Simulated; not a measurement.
# NaScO2, one cell by several methods

```
CELL_PARAMETERS angstrom
1.58300 0.91395 5.42333
-1.58300 0.91395 5.42333
0.00000 -1.82789 5.42333
ATOMIC_POSITIONS crystal
Na 0.50000 0.50000 0.50000
Sc 0.00000 0.00000 0.00000
O 0.26200 0.26200 0.26200
O 0.73800 0.73800 0.73800
```

Atom numbers follow the list: Na1, Sc2, O3, O4.

The cell is COD entry 1537430, as deposited and not checked against the literature; nothing was relaxed.

All numbers are computed: DFT, PBE, PAW with the program's default frozen-core files, scalar-relativistic; DFT, PBE, all-electron LAPW, scalar-relativistic.

For PAW: a Γ-centred 9×9×9 k mesh, Fermi–Dirac smearing of 0.01 eV, cutoff 420 eV, no spin polarisation. LAPW targets a basis error of 1 meV/atom. The runs share mesh, smearing and spin set-up. Plane-wave (PAW) pressures include the program's estimate of the Pulay term.

Stress and pressure are positive in compression.

Levels count from the top of the valence band.

| quantity | PAW | LAPW |
| --- | --- | --- |
| pressure (GPa) | -0.68 | -0.65 |
| stress xx (GPa) | -0.14 | -0.11 |
| stress zz (GPa) | ? | ? |
| force on O3, z (eV/Å) | 0.829 | 0.828 |
| band gap (eV) | 3.775 | 3.773 |
| highest filled level at S2 (eV) | -0.913 | -0.911 |
| lowest empty level at S2 (eV) | 5.063 | 5.063 |
| highest filled level at Γ (eV) | 0.000 | 0.000 |
| lowest empty level at Γ (eV) | 4.874 | 4.873 |
| highest filled level at S0 (eV) | -0.913 | -0.911 |
| lowest empty level at S0 (eV) | 5.063 | 5.063 |

**Question.** Give the missing entry: row "stress zz (GPa)", column "LAPW".

**Answer.** -1.72.

**Question.** What belongs in the row "stress zz (GPa)", column "PAW"?

**Answer.** -1.77.

Timing: of two timed runs behind this (inputs of 4 atoms), the shorter needed 51 s of wall time and the longer 70 s, on one thread of Intel Xeon Platinum 8488C (Sapphire Rapids). Launch command: `dft run input.yaml --threads 1 --pin off --max-ram 3072MiB --backend cpu --events-out ev --progress --plain --runs-dir out`. The hosts were shared, and the program was a development build.
